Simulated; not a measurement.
CsCl: a film clamped to a substrate

Method: DFT r2SCAN, scalar-relativistic, plane waves, PAW. The runs took a 500 eV cutoff, a Γ-centred 6×6×6 mesh and Gaussian smearing (0.05 eV). Spin–orbit coupling is left out, which matters for the heavy elements here. No spin polarisation. Energies are free energies at this smearing, counted from the undisturbed cell; pressure is positive in compression.

The starting cell (as given, not relaxed at this level; it stands at -0.1 GPa; this rock-salt form isn't the usual structure):

```yaml
crystal:
  lattice:
    - [0.00000, 3.51000, 3.51000]
    - [3.51000, 0.00000, 3.51000]
    - [3.51000, 3.51000, 0.00000]
  atoms:
    - { symbol: Cs, position: [0.00000, 0.00000, 0.00000] }
    - { symbol: Cl, position: [0.50000, 0.50000, 0.50000] }
```

The cell (2 atoms, V0 = 86.49 Å³) is strained by p along both x and y and by q along z, fractional coordinates fixed. τp = (1/V0) ∂E/∂p = (σxx + σyy)(1 + p)(1 + q) and τq = (1/V0) ∂E/∂q = σzz(1 + p)², with tension positive.

| p | q | ΔE (meV/atom) | τp (GPa) | τq (GPa) |
| --- | --- | --- | --- | --- |
| 0.000 | 0.000 | 0.00 | 0.16 | 0.08 |
| -0.040 | 0.000 | 17.66 | -3.78 | -0.28 |
| 0.040 | 0.000 | 15.10 | 2.41 | 0.45 |
| 0.000 | -0.040 | 7.75 | -0.22 | -1.68 |
| 0.000 | 0.040 | 6.65 | 0.51 | 1.05 |

Q: Get the second derivatives of the energy density.

A: Central differences give A = ∂τp/∂p = 77 GPa (C11 + C22 + 2 C12), C = ∂τq/∂q = 34 GPa (C33) and the cross term B = ∂τq/∂p = 9.1 GPa (C13 + C23); ∂τp/∂q = 9.1 GPa must equal B, and any difference shows higher-order terms. Steps this large leave an error of some per cent of A or C in all of these, which can swamp a small B. The ions are clamped. In a cubic crystal C11 = C = 34, C12 = B/2 = 4.6 GPa and A should be 2(C11 + C12) = 77 GPa; the bulk modulus is (C11 + 2 C12)/3 = 14.4 GPa.

Q: A film of this crystal grows with z along the normal on a substrate that imposes p. How does its thickness respond, and what does the misfit cost?

A: Count p and q from the stress-free cell. A free surface needs τq = 0, so q = −(B/C) p = -0.27 p. The energy density left is (A − B²/C) p²/2 = M p², with the biaxial modulus M = 37 GPa; a misfit of 1 % costs 1.01 meV/atom, against 1.04 meV/atom if the thickness were held.

At p = -0.080 the energies along q are 149.1 (q = -0.080), 107.0 (q = -0.040), 91.1 (q = 0.000), 90.3 (q = 0.040), 97.9 (q = 0.080) meV/atom.

Q: Does the linear rule hold at this misfit?

A: A parabola through the lowest point and its neighbours has its minimum at q = 0.024, 89.6 meV/atom. With the stress left in the starting cell, τp0 and τq0, linear elasticity gives q = −(τq0 + Bp)/C = 0.019 and E = V0(τp0 p + τq0 q + Ap²/2 + Bpq + Cq²/2)/N = 61.7 meV/atom. The energies differ by more than a tenth, so the quadratic law fails here: the gap holds the anharmonic part, with some error from the wide steps. Cubic terms also shift the vertex of so wide a parabola.

Run times: 25 of the runs behind this (r2SCAN single point; inputs of 2 atoms) took 3.3 to 7.8 s of wall time each (median 6.2 s), on one thread of Arm Neoverse V1. Launch command: `dft run input.yaml --threads 1 --pin off --max-ram 2560MiB --backend cpu --events-out ev --progress --plain --runs-dir out`. The hosts were shared with other jobs. The program was a development build.
